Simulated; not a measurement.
Runs of the program on CrBr2. It takes space group C2/m (No. 12, monoclinic). The conventional cell has a = 7.489 Å, b = 3.662 Å, c = 6.507 Å, α = 90.00°, β = 96.41°, γ = 90.00°. Around Br (site symmetry m) lie 2 Cr at 2.55 Å. Cr (site symmetry 2/m) is surrounded by 4 Br at 2.55 Å. The cell is a database's computed one.

| task | level | U | k mesh | cutoff (eV) | points for each segment of the path | hubbard projectors | double counting | mesh quality | gap on the mesh (eV) | moment (μB) | largest force (eV/Å) |
| --- | --- | --- | --- | --- | --- | --- | --- | --- | --- | --- | --- |
| band structure | B3LYP | - | 4 × 4 × 2 | 420 | 4 | - | - | coarse | (b) | 4.00 | 0.09 |
| band structure | HSE06 | - | 4 × 4 × 2 | 420 | 4 | - | - | coarse | 3.03 | 4.00 | 0.12 |
| band structure | HSE06 | - | 6 × 6 × 4 | 420 | 4 | - | - | not flagged | 3.07 | 4.00 | 0.12 |
| band structure | LDA+U | Cr d U = 3 eV | 8 × 8 × 4 | 420 | 14 | ortho-atomic (the default) | fll (the default) | not flagged | (a) | 4.00 | 0.32 |

Alike in all rows: potentials or basis built-in PAW; spin collinear, ferromagnetic start; cell as given; smearing fermi-dirac 0.05 eV.

**Question.** Fill in the values left out.

**Answer.** (a) 1.29; (b) 3.19.

Caveats: some runs use coarse meshes; the magnetic or orbital state may not be the lowest; the PAW data sets come from PBE, with cores solved anew for the run's functional, which leaves a small shift of forces and pressure; the potentials were made for another functional, which shifts forces and pressure (some runs); the k mesh misses the band edges, so the gap on the mesh is wider than the one along the path (some runs).

A k mesh can miss the band edges, and the runs leave out spin-orbit coupling on Br.

Not every run made on this cell is shown here.

Wall times with 3 atoms in the input: LDA+U band structure, 14 s on 2 threads; HSE06 band structure (2 runs), 2.4 to 4 min each on 2 threads, plus one NVIDIA H100 GPU for one of the runs; B3LYP band structure, 3.9 min on 2 threads. They ran on 2 threads of various AMD EPYC, Arm Neoverse and Intel Xeon processors, plus one NVIDIA H100 GPU for one of the runs. The times give a sense of scale, and aren't a controlled comparison. The hosts were shared, and the program was a development build.
